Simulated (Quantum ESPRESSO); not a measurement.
**SrFeO3: changing the choice of potentials or basis**

```cif
data_structure
_symmetry_space_group_name_H-M 'Pm-3m'
_symmetry_Int_Tables_number 221
_cell_length_a 3.8288
_cell_length_b 3.8288
_cell_length_c 3.8288
_cell_angle_alpha 90.000
_cell_angle_beta 90.000
_cell_angle_gamma 90.000
_cell_volume 56.13
loop_
_atom_site_label
_atom_site_type_symbol
_atom_site_symmetry_multiplicity
_atom_site_Wyckoff_symbol
_atom_site_fract_x
_atom_site_fract_y
_atom_site_fract_z
_atom_site_occupancy
Sr1 Sr 1 a 0.00000 0.00000 0.00000 1
Fe1 Fe 1 b 0.50000 0.50000 0.50000 1
O1 O 3 c 0.50000 0.50000 0.00000 1
```

The cell is a database's computed one, not the measured one.

Kept alike: task band structure; functional PBEsol; k mesh 7 × 7 × 7; occupations fermi-dirac, width 0.05 eV; collinear spin, ferromagnetic start. Program: Quantum ESPRESSO. Cutoffs run from 762 to 1605 eV. The mesh is that of the run's cell of 5 atoms. No spin-orbit coupling.

```csv
choice of potentials or basis,pressure (GPa),moment of the cell (μB)
GBRV 1.5 PBEsol,-4.47,3.60
PseudoDojo 0.4 SR PBEsol stringent,-4.89,3.63
PseudoDojo 0.4.1 SR PBEsol standard,-4.31,3.75
```

Pressure is positive in compression; the values hold the error of the finite cutoff, so their zero can differ a little from the energy's minimum. For a metal such a mesh leaves the last digits unconverged. The runs hold the magnetic state that their start led to, which needn't be the lowest.

Question: What does the choice of potentials or basis change here?

Answer: The pressure runs from -4.89 (PseudoDojo 0.4 SR PBEsol stringent) to -4.31 GPa (PseudoDojo 0.4.1 SR PBEsol standard). The moment of the cell runs from 3.60 (GBRV 1.5 PBEsol) to 3.75 μB (PseudoDojo 0.4.1 SR PBEsol standard).

Time and hardware: 3 timed runs behind this (PBEsol band structure; inputs of 5 atoms) took 2.7 to 8.4 min of wall time each, on 2 MPI ranks of Arm Neoverse V1. The hosts were shared with other jobs. Quantum ESPRESSO was version 7.5.
